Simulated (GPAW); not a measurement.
Crystal: NbRu.

```
CELL_PARAMETERS angstrom
2.32893 -1.63712 0.00000
2.32893 1.63712 0.00000
-0.01449 0.00000 4.23709
ATOMIC_POSITIONS crystal
Ru 0.50000 0.50000 0.50000
Nb 0.00000 0.00000 0.00000
```

The cell comes from a database or a generator and needn't be the stable form of this composition.

* Program: GPAW 26.7.0
* Task: relaxation of cell and atoms
* Functional: PBEsol
* Dispersion: D4
* Potentials or basis: PAW data sets generated in the run's folder for this functional
* Cutoff: 600 eV
* Basis: pw
* k mesh: 7 × 7 × 4
* Occupations: fermi-dirac, width 0.05 eV
* Spin: no spin polarisation

At the start: pressure -12.8 GPa; volume 16.15 Å³/atom.

**Question.** How do energy, volume and symmetry change on relaxing?

**Answer.** Over 11 steps the energy falls by 45.1 meV/atom and the volume is 15.17 Å³/atom (-6.1 %); space group Cmmm (No. 65, to 0.05 Å).

The path:
```tsv
step	energy change (eV)	largest force (eV/Å)	pressure (GPa)	volume (Å³)
1	0.0000	0.0000	-12.75	32.31
2	-0.0557	0.0000	-7.07	31.43
3	-0.0801	0.0000	0.82	30.38
4	-0.0817	0.0000	0.48	30.41
5	-0.0868	0.0000	-0.16	30.41
6	-0.0870	0.0000	-0.06	30.38
7	-0.0871	0.0000	-0.01	30.37
8	-0.0879	0.0000	0.16	30.32
9	-0.0889	0.0000	0.25	30.29
10	-0.0897	0.0000	0.18	30.31
11	-0.0902	0.0000	0.00	30.34
```

Final structure:
```
CELL_PARAMETERS angstrom
2.23698 -1.58951 0.00399
2.23698 1.58951 0.00399
-0.00660 0.00000 4.26705
ATOMIC_POSITIONS crystal
Ru 0.50000 0.50000 0.50000
Nb 0.00000 0.00000 0.00000
```

Caveat: the k mesh is coarse (spacing up to 0.37 Å⁻¹), so the values aren't converged; the real-space grid changes only in steps as the cell moves; pairwise dispersion overbinds metals, which lowers pressure and volume.

The PBEsol+D4 cell relaxation behind this (2 atoms in its input) needed 3.8 min (wall time) on one thread of Arm Neoverse V2. The host was shared, so the time is rough.
